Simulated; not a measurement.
# EuCo2P2 (I4/mmm): further runs, part 2 of 2

The steps go on from the part before.

## (4) Single point, PBE, collinear spin, antiferromagnetic start

Input file input.yaml:

```yaml
crystal:
  lattice:
    - [-1.8907567861, 1.8907567861, 5.4349555715]
    - [1.8907567861, -1.8907567861, 5.4349555715]
    - [1.8907567861, 1.8907567861, -5.4349555715]
  atoms:
    - { symbol: Eu, position: [0.0, 0.0, 0.0], spin: 7.0 }
    - { symbol: Co, position: [0.25, 0.75, 0.5], spin: -2.0 }
    - { symbol: Co, position: [0.75, 0.25, 0.5], spin: 2.0 }
    - { symbol: P, position: [0.35210118, 0.35210118, 0.0] }
    - { symbol: P, position: [0.64789882, 0.64789882, 0.0] }
hamiltonian:
  xc: pbe
  pseudopotentials: { kind: paw }
magnetization:
  spin_polarized: true
kpoints:
  mp_grid: { grid: [10, 10, 10] }
scf:
  occupations: { method: fermi_dirac, width: 0.05 }
output:
  forces: true
  stress: true
  eigenvalues: true
  write_density: true
  write_potential: true
  elf: true
  volumetric_format: npy
```

On the command line:

```console
$ dft run input.yaml --threads 2 --pin off --max-ram 5632MiB --backend cpu --events-out ev --progress --plain --runs-dir out
```

Run time: 2.9 min. Hardware: 2 threads of Arm Neoverse N1, shared host; peak memory 0.79 GiB.

The run converged. Its results:

```
Free energy            : -20534.7849 eV
Pressure               : 1.3 GPa
Largest force          : 0.625 eV/Å
Band gap on the k mesh : none (metal or under the smearing width)
Net moment             : 7.82 μB per cell
Absolute moment        : 7.98 μB per cell
Site moments           : Eu +6.68; Co +0.47; P -0.02 μB
```

Forces in eV/Å, atoms in the order of the input:
```
Eu   0.000  0.000  0.000
Co   0.000  0.000  0.000
Co   0.000  0.000  0.000
P    0.000  0.000  0.625
P    0.000  0.000 -0.625
```

Stress tensor (GPa, compression positive):
```
1.06 0.00 0.00
0.00 1.06 0.00
0.00 0.00 1.93
```

Levels at points of the mesh, in eV from the Fermi level:
Spin up:
| k point | band 31 | band 32 | band 33 | band 34 | band 35 | band 36 | band 37 | band 38 |
| --- | --- | --- | --- | --- | --- | --- | --- | --- |
| (0.00, 0.00, 0.00) | -0.40 | -0.40 | -0.35 | -0.35 | -0.29 | 2.22 | 2.22 | 3.33 |
| (0.00, 0.00, -0.50) | -0.41 | -0.38 | -0.38 | -0.37 | -0.35 | -0.35 | 0.00 | 3.50 |
| (0.00, -0.50, 0.00) | -0.38 | -0.35 | -0.35 | 0.18 | 0.32 | 1.05 | 1.64 | 2.84 |
| (-0.50, -0.50, -0.50) | -0.48 | -0.39 | -0.15 | -0.15 | 0.45 | 0.59 | 2.10 | 2.10 |
Spin down:
```tsv
k point	band 24	band 25	band 26	band 27	band 28	band 29
(0.00, 0.00, 0.00)	-1.02	-0.71	-0.71	0.19	0.51	2.15
(0.00, 0.00, -0.50)	-1.49	-1.13	-1.13	-1.05	-0.93	0.41
(0.00, -0.50, 0.00)	-1.89	-1.36	-1.22	0.70	0.84	0.92
(-0.50, -0.50, -0.50)	-0.54	-0.49	-0.49	0.19	0.44	1.42
```

Caveat: spin-orbit coupling is left out, which moves the levels of the heavy elements; without U or exact exchange the f levels are misplaced, which can close gaps and shift moments and volumes; the starting moments weren't kept.

## (5) Single point, PBE, collinear spin, ferrimagnetic start

input.yaml, as its differences from that of step 4:

```diff
@@ -7,3 +7,3 @@
     - { symbol: Eu, position: [0.0, 0.0, 0.0], spin: 7.0 }
-    - { symbol: Co, position: [0.25, 0.75, 0.5], spin: -2.0 }
+    - { symbol: Co, position: [0.25, 0.75, 0.5], spin: -1.0 }
     - { symbol: Co, position: [0.75, 0.25, 0.5], spin: 2.0 }
@@ -24,5 +24 @@
   eigenvalues: true
-  write_density: true
-  write_potential: true
-  elf: true
-  volumetric_format: npy
```

On the command line:

```console
$ dft run input.yaml --threads 2 --pin off --max-ram 5632MiB --backend cpu --events-out ev --progress --plain --runs-dir out
```

Run time: 2 min. Hardware: 2 threads of Arm Neoverse N1, shared host; peak memory 0.73 GiB.

It converged, with:

- Free energy: -20534.7849 eV
- Pressure: 1.3 GPa
- Largest force: 0.625 eV/Å
- Band gap on the k mesh: none (metal or under the smearing width)
- Net moment: 7.82 μB per cell
- Absolute moment: 7.98 μB per cell
- Site moments: Eu +6.68; Co +0.47; P -0.02 μB

Forces in eV/Å, atoms in the order of the input:
```
Eu   0.000  0.000  0.000
Co   0.000  0.000  0.000
Co   0.000  0.000  0.000
P    0.000  0.000  0.625
P    0.000  0.000 -0.625
```

Stress tensor (GPa, compression positive):
```
1.06 0.00 0.00
0.00 1.06 0.00
0.00 0.00 1.93
```

Levels at points of the mesh, in eV from the Fermi level:
Spin up:
```
              k point  band 30  band 31  band 32  band 33  band 34  band 35  band 36  band 37  band 38  band 39
   (0.00, 0.00, 0.00)    -0.43    -0.40    -0.40    -0.35    -0.35    -0.29     2.22     2.22     3.33     3.71
  (0.00, 0.00, -0.50)    -0.47    -0.41    -0.38    -0.38    -0.37    -0.35    -0.35     0.00     3.50     4.47
  (0.00, -0.50, 0.00)    -0.39    -0.38    -0.35    -0.35     0.18     0.32     1.05     1.64     2.84     3.00
(-0.50, -0.50, -0.50)    -0.48    -0.48    -0.39    -0.15    -0.15     0.45     0.59     2.10     2.10     3.12
```
Spin down:
```
              k point  band 23  band 24  band 25  band 26  band 27  band 28  band 29  band 30
   (0.00, 0.00, 0.00)    -1.21    -1.02    -0.71    -0.71     0.19     0.51     2.15     2.15
  (0.00, 0.00, -0.50)    -2.07    -1.49    -1.13    -1.13    -1.05    -0.93     0.41     0.43
  (0.00, -0.50, 0.00)    -1.90    -1.89    -1.36    -1.22     0.70     0.84     0.92     1.72
(-0.50, -0.50, -0.50)    -1.00    -0.54    -0.49    -0.49     0.19     0.44     1.42     2.47
```

Caveat: spin-orbit coupling is left out, which moves the levels of the heavy elements; without U or exact exchange the f levels are misplaced, which can close gaps and shift moments and volumes; the starting moments weren't kept. The state reached can hang on the start; a lower one may exist.

## (6) Single point, PBE, collinear spin, random start

input.yaml, as its differences from that of step 5:

```diff
@@ -6,5 +6,5 @@
   atoms:
-    - { symbol: Eu, position: [0.0, 0.0, 0.0], spin: 7.0 }
-    - { symbol: Co, position: [0.25, 0.75, 0.5], spin: -1.0 }
-    - { symbol: Co, position: [0.75, 0.25, 0.5], spin: 2.0 }
+    - { symbol: Eu, position: [0.0, 0.0, 0.0], spin: 5.4 }
+    - { symbol: Co, position: [0.25, 0.75, 0.5], spin: -1.9 }
+    - { symbol: Co, position: [0.75, 0.25, 0.5], spin: 0.65 }
     - { symbol: P, position: [0.35210118, 0.35210118, 0.0] }
```

Potentials or basis: built-in PAW.

On the command line:

```console
$ dft run input.yaml --threads 2 --pin off --max-ram 5632MiB --backend cpu --events-out ev --progress --plain --runs-dir out
```

It took 1.9 min on 2 threads of Arm Neoverse N1, shared host; peak memory 0.73 GiB.

Results (log left out):

```
Free energy            : -20534.7664 eV
Pressure               : 1.4 GPa
Largest force          : 0.610 eV/Å
Band gap on the k mesh : none (metal or under the smearing width)
Net moment             : 5.94 μB per cell
Absolute moment        : 7.91 μB per cell
Site moments           : Eu +6.67; Co -0.45; P -0.03 μB
```

Forces on the atoms (eV/Å):
```
Eu   0.000  0.000  0.000
Co   0.000  0.000  0.000
Co   0.000  0.000  0.000
P    0.000  0.000  0.610
P    0.000  0.000 -0.610
```

Stress tensor (GPa, compression positive):
```
1.07 0.00 0.00
0.00 1.07 0.00
0.00 0.00 1.91
```

Levels at points of the mesh, in eV from the Fermi level:
Spin up:
```
              k point  band 30  band 31  band 32  band 33  band 34  band 35  band 36  band 37  band 38  band 39
   (0.00, 0.00, 0.00)    -0.39    -0.33    -0.33    -0.30    -0.26     0.16     2.38     2.38     3.35     3.81
  (0.00, 0.00, -0.50)    -0.45    -0.37    -0.35    -0.34    -0.33     0.03     0.36     0.39     3.61     4.58
  (0.00, -0.50, 0.00)    -0.36    -0.36    -0.33    -0.29     0.46     0.54     1.22     1.96     2.95     3.12
(-0.50, -0.50, -0.50)    -0.45    -0.37    -0.07    -0.07     0.16     0.67     0.84     2.28     2.28     3.25
```
Spin down:
```tsv
k point	band 24	band 25	band 26	band 27	band 28	band 29	band 30	band 31
(0.00, 0.00, 0.00)	-1.29	-1.00	-1.00	-0.78	0.48	1.97	1.97	3.33
(0.00, 0.00, -0.50)	-1.68	-1.48	-1.48	-1.22	-1.07	-0.36	-0.33	3.95
(0.00, -0.50, 0.00)	-2.19	-1.77	-1.50	0.38	0.61	0.73	1.37	3.29
(-0.50, -0.50, -0.50)	-0.78	-0.78	-0.78	-0.58	0.13	1.18	2.27	2.27
```

Caveat: spin-orbit coupling is left out, which moves the levels of the heavy elements; without U or exact exchange the f levels are misplaced, which can close gaps and shift moments and volumes; the starting moments weren't kept. The state reached can hang on the start; a lower one may exist.

## (7) Single point, PBE, non-collinear spin, random start

Input file input.yaml:

```yaml
crystal:
  lattice:
    - [-1.8907567861, 1.8907567861, 5.4349555715]
    - [1.8907567861, -1.8907567861, 5.4349555715]
    - [1.8907567861, 1.8907567861, -5.4349555715]
  atoms:
    - { symbol: Eu, position: [0.0, 0.0, 0.0], spin: 5.4, spin_axis: [-0.587, 4.14, 3.417] }
    - { symbol: Co, position: [0.25, 0.75, 0.5], spin: 1.9, spin_axis: [-1.029, 1.546, 0.4] }
    - { symbol: Co, position: [0.75, 0.25, 0.5], spin: 0.65, spin_axis: [0.365, 0.536, 0.044] }
    - { symbol: P, position: [0.35210118, 0.35210118, 0.0] }
    - { symbol: P, position: [0.64789882, 0.64789882, 0.0] }
hamiltonian:
  xc: pbe
  pseudopotentials: { kind: paw }
magnetization:
  noncollinear: true
  spin_orbit: false
kpoints:
  mp_grid: { grid: [7, 7, 7] }
scf:
  occupations: { method: fermi_dirac, width: 0.05 }
output:
  forces: true
  stress: true
  eigenvalues: true
```

On the command line:

```console
$ dft run input.yaml --threads 2 --pin off --max-ram 5632MiB --backend cpu --events-out ev --progress --plain --runs-dir out
```

It took 7.2 min on 2 threads of Arm Neoverse N1, shared host; peak memory 0.86 GiB.

The run converged. Its results:

| Quantity | Value |
| --- | --- |
| Free energy | -20534.7832 eV |
| Pressure | 1.4 GPa |
| Largest force | 0.631 eV/Å |
| Band gap on the k mesh | none (metal or under the smearing width) |
| Net moment | 7.84 μB per cell |
| Absolute moment | 7.99 μB per cell |

Forces in eV/Å, atoms in the order of the input:
```
Eu   0.000  0.000  0.000
Co   0.000  0.000  0.000
Co   0.000  0.000  0.000
P    0.000  0.000  0.631
P    0.000  0.000 -0.631
```

Stress tensor (GPa, compression positive):
```
1.06 0.00 0.00
0.00 1.06 0.00
0.00 0.00 1.94
```

Levels at points of the mesh, in eV from the Fermi level:
| k point | band 59 | band 60 | band 61 | band 62 | band 63 | band 64 |
| --- | --- | --- | --- | --- | --- | --- |
| (0.00, 0.00, 0.00) | -0.34 | -0.34 | -0.28 | 0.21 | 0.52 | 2.17 |

Moments on the atoms (μB; x, y, z):
```
Eu  -0.71  4.89  3.94
Co  -0.05  0.36  0.29
Co  -0.05  0.36  0.29
P    0.00  0.01  0.01
P    0.00  0.01  0.01
```

Caveat: spin-orbit coupling is left out, which moves the levels of the heavy elements; without U or exact exchange the f levels are misplaced, which can close gaps and shift moments and volumes.

## (8) The runs side by side

| spin | k mesh | gap on the mesh (eV) | pressure (GPa) | moment (μB) | largest force (eV/Å) |
| --- | --- | --- | --- | --- | --- |
| off | 10 × 10 × 10 | none | -3.7 | - | 1.02 |
| collinear, ferromagnetic start | 10 × 10 × 10 | none | 1.3 | 7.82 | 0.63 |
| collinear, antiferromagnetic start | 10 × 10 × 10 | none | 1.3 | 7.82 | 0.63 |
| collinear, ferrimagnetic start | 10 × 10 × 10 | none | 1.3 | 7.82 | 0.63 |
| collinear, random start | 10 × 10 × 10 | none | 1.4 | 5.94 | 0.61 |
| non-collinear, random start | 7 × 7 × 7 | none | 1.4 | 7.84 | 0.63 |

Alike in all rows: task single point; level PBE; potentials or basis built-in PAW; cell as given; cutoff (eV) 420; smearing fermi-dirac 0.05 eV.

Every run on the cell as given and a fine mesh finds a metal.

Caveats: without U or exact exchange the f levels are misplaced, which can close gaps and shift moments and volumes; spin-orbit coupling is left out, which moves the levels of the heavy elements (some runs); the starting moments weren't kept (some runs); forces of over 1 eV/Å show positions far from the minimum, so gaps and moduli don't describe the material at rest (some runs).

Total energies depend on the potentials used, so only differences within one code and one set of settings carry meaning.
